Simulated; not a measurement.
# SrSnO3: eigenvalues along the path

```
Sr Sn O
1.0
     4.02540    0.00000    0.00000
     0.00000    4.02540    0.00000
     0.00000    0.00000    4.02540
Sr Sn O
1 1 3
Direct
  0.50000 0.50000 0.50000
  0.00000 0.00000 0.00000
  0.50000 0.00000 0.00000
  0.00000 0.50000 0.00000
  0.00000 0.00000 0.50000
```

Atom numbers follow the list: Sr1, Sn2, O3, O4, O5.

The geometry is COD entry 1538368, unchecked; take it as a test cell. It is an old determination, and later ones may differ.

No spin–orbit coupling, which matters for the heavy atoms here.

These are results of DFT, PBE, all-electron LAPW, scalar-relativistic, not measurements.

Settings: a Γ-centred 6×6×6 k mesh, Fermi–Dirac smearing of 0.01 eV, basis error target 1 meV/atom, no spin polarisation.

Path points, in fractions of the reciprocal vectors: Γ (0.000, 0.000, 0.000), X (0.000, 0.500, 0.000), M (0.500, 0.500, 0.000), R (0.500, 0.500, 0.500). Levels in eV from the valence-band top; bands 23 to 49, counted from the lowest band of the run. The gap is 1.80 eV, indirect from R (0.5, 0.5, 0.5) to Γ.

```
# k(1/Å) point b23 b24 b25 b26 b27 b28 b29 b30 b31 b32 b33 b34 b35 b36 b37 b38 b39 b40 b41 b42 b43 b44 b45 b46 b47 b48 b49
0.000 Γ -20.71 -20.71 -19.64 -19.64 -19.64 -18.27 -14.93 -14.93 -14.93 -14.63 -14.63 -5.05 -5.05 -5.05 -1.12 -1.12 -1.12 -0.84 -0.84 -0.84 1.80 5.28 5.28 6.20 7.30 7.30 7.30
0.098 - -20.71 -20.70 -19.64 -19.64 -19.64 -18.26 -14.99 -14.93 -14.93 -14.63 -14.63 -5.04 -5.04 -5.03 -1.15 -1.13 -1.13 -0.95 -0.85 -0.85 1.96 5.34 5.35 6.28 7.32 7.36 7.36
0.195 - -20.71 -20.66 -19.64 -19.64 -19.64 -18.23 -15.15 -14.93 -14.93 -14.63 -14.61 -5.03 -5.03 -4.98 -1.24 -1.21 -1.17 -1.17 -0.88 -0.88 2.38 5.51 5.53 6.52 7.35 7.51 7.51
0.293 - -20.71 -20.60 -19.65 -19.65 -19.64 -18.19 -15.40 -14.92 -14.92 -14.62 -14.59 -5.00 -5.00 -4.90 -1.54 -1.36 -1.22 -1.22 -0.93 -0.93 2.97 5.76 5.81 6.89 7.40 7.73 7.73
0.390 - -20.71 -20.53 -19.65 -19.65 -19.64 -18.10 -15.70 -14.91 -14.91 -14.62 -14.57 -4.98 -4.98 -4.80 -1.88 -1.49 -1.27 -1.27 -0.99 -0.99 3.66 6.08 6.13 7.40 7.46 8.01 8.01
0.488 - -20.71 -20.47 -19.66 -19.66 -19.64 -17.98 -16.04 -14.90 -14.90 -14.61 -14.55 -4.96 -4.96 -4.69 -2.19 -1.62 -1.30 -1.30 -1.06 -1.06 4.38 6.41 6.46 7.53 8.01 8.29 8.29
0.585 - -20.70 -20.41 -19.66 -19.66 -19.64 -17.82 -16.38 -14.89 -14.89 -14.61 -14.53 -4.94 -4.94 -4.58 -2.45 -1.73 -1.32 -1.32 -1.13 -1.13 5.06 6.71 6.75 7.59 8.54 8.54 8.70
0.683 - -20.70 -20.38 -19.67 -19.67 -19.64 -17.65 -16.68 -14.88 -14.88 -14.61 -14.52 -4.92 -4.92 -4.49 -2.62 -1.79 -1.31 -1.31 -1.20 -1.20 5.58 6.90 6.94 7.63 8.71 8.71 9.43
0.780 X -20.70 -20.36 -19.67 -19.67 -19.64 -17.55 -16.81 -14.88 -14.88 -14.61 -14.52 -4.92 -4.92 -4.46 -2.68 -1.82 -1.30 -1.30 -1.23 -1.23 5.79 6.96 7.01 7.64 8.77 8.77 10.03
0.878 - -20.69 -20.36 -19.67 -19.67 -19.64 -17.54 -16.82 -14.88 -14.87 -14.65 -14.53 -5.24 -4.90 -4.09 -2.70 -1.87 -1.32 -1.25 -1.22 -1.21 5.83 7.01 7.04 7.68 8.69 8.77 10.10
0.976 - -20.67 -20.33 -19.67 -19.67 -19.64 -17.52 -16.85 -14.87 -14.85 -14.79 -14.55 -5.66 -4.85 -3.54 -2.77 -1.94 -1.37 -1.29 -1.18 -1.01 5.95 7.10 7.20 7.81 8.49 8.78 10.18
1.073 - -20.63 -20.28 -19.67 -19.67 -19.65 -17.47 -16.90 -15.00 -14.87 -14.82 -14.57 -6.02 -4.78 -2.99 -2.88 -1.95 -1.44 -1.37 -1.12 -0.78 6.16 7.21 7.48 8.00 8.26 8.79 10.07
1.171 - -20.60 -20.21 -19.68 -19.66 -19.65 -17.40 -16.95 -15.26 -14.86 -14.78 -14.61 -6.31 -4.69 -3.02 -2.51 -1.92 -1.53 -1.46 -1.03 -0.56 6.45 7.35 7.85 8.05 8.23 8.80 9.92
1.268 - -20.58 -20.13 -19.68 -19.66 -19.66 -17.31 -17.00 -15.54 -14.86 -14.75 -14.64 -6.53 -4.60 -3.15 -2.14 -1.86 -1.61 -1.56 -0.90 -0.36 6.79 7.51 7.91 8.28 8.46 8.82 9.75
1.366 - -20.56 -20.05 -19.68 -19.66 -19.66 -17.21 -17.04 -15.81 -14.86 -14.72 -14.67 -6.68 -4.51 -3.25 -1.90 -1.79 -1.68 -1.65 -0.76 -0.21 7.08 7.66 7.95 8.66 8.72 8.83 9.60
1.463 - -20.55 -19.99 -19.69 -19.66 -19.66 -17.12 -17.06 -16.02 -14.85 -14.70 -14.69 -6.76 -4.45 -3.32 -1.77 -1.75 -1.72 -1.71 -0.64 -0.11 7.19 7.77 8.30 8.80 8.84 9.01 9.50
1.561 M -20.55 -19.97 -19.69 -19.66 -19.66 -17.07 -17.07 -16.11 -14.85 -14.69 -14.69 -6.79 -4.42 -3.35 -1.74 -1.74 -1.73 -1.73 -0.60 -0.07 7.20 7.81 8.71 8.84 8.84 9.06 9.06
1.699 - -20.56 -20.01 -19.69 -19.66 -19.66 -17.21 -16.99 -15.96 -14.85 -14.70 -14.69 -6.74 -4.47 -3.30 -1.80 -1.77 -1.72 -1.68 -0.69 -0.14 7.15 7.70 8.12 8.79 8.79 9.03 9.58
1.837 - -20.57 -20.12 -19.68 -19.66 -19.66 -17.48 -16.76 -15.65 -14.86 -14.70 -14.68 -6.58 -4.58 -3.15 -2.07 -1.85 -1.66 -1.54 -0.88 -0.27 6.62 7.33 7.97 8.48 8.63 8.65 9.55
1.975 - -20.60 -20.26 -19.67 -19.66 -19.66 -17.74 -16.42 -15.36 -14.87 -14.70 -14.66 -6.33 -4.71 -2.91 -2.58 -1.89 -1.56 -1.36 -1.04 -0.41 5.70 6.97 7.71 7.94 8.39 8.42 9.17
2.113 - -20.62 -20.41 -19.66 -19.65 -19.65 -17.95 -16.03 -15.14 -14.89 -14.68 -14.65 -6.03 -4.84 -3.26 -2.56 -1.82 -1.45 -1.18 -1.10 -0.56 4.70 6.55 6.95 7.67 8.10 8.12 8.75
2.251 - -20.66 -20.53 -19.66 -19.65 -19.65 -18.10 -15.63 -15.03 -14.90 -14.65 -14.63 -5.70 -4.94 -3.94 -2.10 -1.64 -1.33 -1.12 -1.03 -0.69 3.72 6.12 6.28 7.23 7.80 7.82 8.23
2.389 - -20.68 -20.63 -19.65 -19.64 -19.64 -18.20 -15.28 -14.97 -14.92 -14.63 -14.62 -5.38 -5.00 -4.52 -1.58 -1.40 -1.22 -1.12 -0.93 -0.78 2.82 5.72 5.74 6.75 7.54 7.55 7.74
2.527 - -20.70 -20.69 -19.64 -19.64 -19.64 -18.25 -15.03 -14.94 -14.93 -14.63 -14.62 -5.14 -5.03 -4.91 -1.21 -1.15 -1.12 -1.07 -0.86 -0.83 2.10 5.40 5.40 6.36 7.37 7.37 7.41
2.665 Γ -20.71 -20.71 -19.64 -19.64 -19.64 -18.27 -14.93 -14.93 -14.93 -14.63 -14.63 -5.05 -5.05 -5.05 -1.12 -1.12 -1.12 -0.84 -0.84 -0.84 1.80 5.28 5.28 6.20 7.30 7.30 7.30
2.834 - -20.69 -20.69 -19.64 -19.64 -19.64 -18.24 -15.03 -15.03 -14.90 -14.63 -14.63 -5.24 -4.90 -4.90 -1.22 -1.22 -1.18 -1.08 -0.84 -0.84 2.24 5.46 5.46 6.42 7.42 7.42 7.43
3.003 - -20.63 -20.63 -19.65 -19.65 -19.65 -18.17 -15.25 -15.25 -14.81 -14.64 -14.64 -5.76 -4.49 -4.49 -1.82 -1.49 -1.49 -0.97 -0.81 -0.81 3.18 5.91 5.91 6.89 7.72 7.72 7.89
3.172 - -20.53 -20.53 -19.66 -19.66 -19.65 -18.02 -15.56 -15.56 -14.72 -14.70 -14.70 -6.45 -3.87 -3.87 -2.39 -1.79 -1.79 -0.80 -0.75 -0.75 4.26 6.48 6.48 7.30 8.08 8.08 8.72
3.340 - -20.40 -20.40 -19.67 -19.67 -19.66 -17.80 -15.89 -15.89 -14.79 -14.79 -14.69 -7.21 -3.11 -3.11 -2.74 -2.04 -2.04 -0.64 -0.64 -0.59 5.27 6.98 6.98 7.63 8.28 8.28 9.62
3.509 - -20.26 -20.26 -19.68 -19.68 -19.67 -17.51 -16.22 -16.22 -14.89 -14.89 -14.74 -7.94 -2.83 -2.47 -2.47 -2.03 -2.03 -0.49 -0.49 -0.38 5.92 7.04 7.04 8.09 8.46 8.46 10.08
3.678 - -20.12 -20.12 -19.69 -19.69 -19.68 -17.18 -16.51 -16.51 -14.99 -14.99 -14.87 -8.57 -2.74 -2.45 -2.45 -1.35 -1.35 -0.31 -0.31 -0.18 5.98 6.53 6.53 8.82 8.82 8.90 9.74
3.847 - -20.01 -20.01 -19.69 -19.69 -19.69 -16.90 -16.70 -16.70 -15.06 -15.06 -15.01 -9.00 -2.59 -2.50 -2.50 -0.78 -0.78 -0.12 -0.12 -0.05 5.78 5.94 5.94 9.13 9.13 9.30 9.83
4.016 R -19.97 -19.97 -19.70 -19.70 -19.70 -16.77 -16.77 -16.77 -15.08 -15.08 -15.08 -9.15 -2.52 -2.52 -2.52 -0.58 -0.58 0.00 0.00 0.00 5.68 5.68 5.68 9.17 9.23 9.23 10.26
4.154 - -20.01 -19.98 -19.70 -19.69 -19.69 -16.82 -16.80 -16.69 -15.08 -15.05 -15.04 -9.05 -2.57 -2.51 -2.50 -0.77 -0.64 -0.09 -0.08 -0.03 5.77 5.83 5.87 9.11 9.21 9.27 9.97
4.292 - -20.12 -20.02 -19.69 -19.69 -19.69 -16.94 -16.86 -16.45 -15.05 -14.97 -14.94 -8.75 -2.69 -2.49 -2.45 -1.32 -0.82 -0.30 -0.28 -0.10 6.00 6.22 6.33 8.79 9.14 9.37 9.54
4.430 - -20.26 -20.09 -19.69 -19.68 -19.68 -17.10 -16.91 -16.11 -15.02 -14.86 -14.83 -8.29 -2.83 -2.44 -2.39 -2.09 -1.09 -0.57 -0.49 -0.24 6.28 6.69 6.91 8.36 8.78 9.03 9.92
4.568 - -20.40 -20.16 -19.68 -19.67 -19.67 -17.26 -16.94 -15.71 -14.98 -14.77 -14.75 -7.69 -2.93 -2.90 -2.40 -2.36 -1.37 -0.84 -0.71 -0.42 6.45 7.07 7.48 7.92 8.42 8.87 10.21
4.706 - -20.53 -20.24 -19.68 -19.67 -19.65 -17.38 -16.92 -15.30 -14.94 -14.76 -14.66 -7.01 -3.71 -2.88 -2.68 -2.25 -1.46 -1.06 -0.92 -0.66 6.34 7.23 7.53 8.00 8.40 8.54 10.06
4.844 - -20.62 -20.30 -19.67 -19.67 -19.65 -17.48 -16.88 -14.94 -14.91 -14.80 -14.58 -6.26 -4.35 -3.22 -2.80 -2.10 -1.38 -1.21 -1.08 -0.92 6.08 7.20 7.24 8.07 8.41 8.55 10.12
4.982 - -20.68 -20.35 -19.67 -19.67 -19.64 -17.53 -16.83 -14.89 -14.85 -14.70 -14.54 -5.50 -4.77 -3.90 -2.72 -1.92 -1.28 -1.27 -1.19 -1.17 5.87 7.05 7.07 7.74 8.67 8.70 10.17
5.120 X -20.70 -20.36 -19.67 -19.67 -19.64 -17.55 -16.81 -14.88 -14.88 -14.61 -14.52 -4.92 -4.92 -4.46 -2.68 -1.82 -1.30 -1.30 -1.23 -1.23 5.79 6.96 7.01 7.64 8.77 8.77 10.03
6.224 R -19.97 -19.97 -19.70 -19.70 -19.70 -16.77 -16.77 -16.77 -15.08 -15.08 -15.08 -9.15 -2.52 -2.52 -2.52 -0.58 -0.58 0.00 0.00 0.00 5.68 5.68 5.68 9.17 9.23 9.23 10.26
6.321 - -20.00 -19.97 -19.70 -19.70 -19.70 -16.79 -16.79 -16.74 -15.08 -15.07 -15.07 -9.10 -2.55 -2.51 -2.51 -0.70 -0.58 -0.05 -0.05 0.00 5.74 5.76 5.76 9.15 9.22 9.25 10.11
6.419 - -20.07 -19.97 -19.69 -19.69 -19.69 -16.82 -16.82 -16.66 -15.05 -15.02 -15.02 -8.95 -2.64 -2.48 -2.48 -1.05 -0.59 -0.20 -0.20 -0.01 5.91 5.98 5.98 8.93 9.30 9.37 9.81
6.516 - -20.18 -19.97 -19.69 -19.69 -19.69 -16.88 -16.88 -16.54 -15.01 -14.95 -14.95 -8.69 -2.78 -2.43 -2.43 -1.57 -0.59 -0.42 -0.42 -0.02 6.15 6.33 6.33 8.65 9.37 9.50 9.59
6.614 - -20.29 -19.97 -19.69 -19.68 -19.68 -16.94 -16.94 -16.41 -14.97 -14.88 -14.88 -8.34 -2.94 -2.35 -2.35 -2.21 -0.68 -0.68 -0.59 -0.04 6.44 6.77 6.77 8.37 9.22 9.45 9.88
6.712 - -20.40 -19.97 -19.69 -19.67 -19.67 -16.99 -16.99 -16.29 -14.93 -14.80 -14.80 -7.91 -3.10 -2.91 -2.24 -2.24 -0.96 -0.96 -0.59 -0.05 6.72 7.27 7.27 8.14 8.99 9.54 10.19
6.809 - -20.48 -19.97 -19.69 -19.67 -19.67 -17.04 -17.04 -16.19 -14.89 -14.75 -14.75 -7.43 -3.60 -3.23 -2.11 -2.11 -1.24 -1.24 -0.60 -0.06 6.96 7.81 7.81 7.96 8.83 9.61 9.98
6.907 - -20.53 -19.97 -19.69 -19.66 -19.66 -17.06 -17.06 -16.13 -14.86 -14.71 -14.71 -6.99 -4.18 -3.31 -1.94 -1.94 -1.50 -1.50 -0.60 -0.07 7.14 7.85 8.38 8.38 8.74 9.50 9.50
7.004 M -20.55 -19.97 -19.69 -19.66 -19.66 -17.07 -17.07 -16.11 -14.85 -14.69 -14.69 -6.79 -4.42 -3.35 -1.74 -1.74 -1.73 -1.73 -0.60 -0.07 7.20 7.81 8.71 8.84 8.84 9.06 9.06
```

Timing: the run behind this (5 atoms in its input) needed 56 s on 2 threads (processor not recorded). The program was a development build.
